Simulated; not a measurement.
A crystal relaxed with r2SCAN has space group Pnnm (No. 58) and a = 4.627 Å, b = 9.609 Å, c = 2.996 Å.

```
atom  site       x       y       z
  Xx    4g  0.4148  0.3308  0.5000
   O    4g  0.7324  0.2225  0.5000
   O    2a  0.0000  0.0000  0.0000
```

With r2SCAN the gap is 4.12 eV and direct, at Γ. The HSE06 gap is direct at Γ: 5.22 eV. Meshes: r2SCAN 6×4×8, HSE06 4×2×6. r2SCAN's ε∞ is 2.4 along x and y, 2.5 along z.

**Question.** Which element is Xx?
A. B
B. In
C. Al
D. Ga

**Answer.** C. Xx is Al: Al2O3 (Pnnm) from a database structure. Around Al lie 4 O at 1.67–1.80 Å; around O lie 3 Al at 1.79–1.80 Å; around O lie 2 Al at 1.67 Å.

The values are computed, spin-unpolarised, and not measurements.

The meshes of the hybrids are coarse, so their gaps aren't converged to the digits shown.

Timing: 7 timed runs behind this (inputs of 10 atoms) took 7.9 to 80 s of wall time each (median 67 s), on 4 threads of Arm Neoverse V2. The hosts were shared with other jobs. The program was a development build.
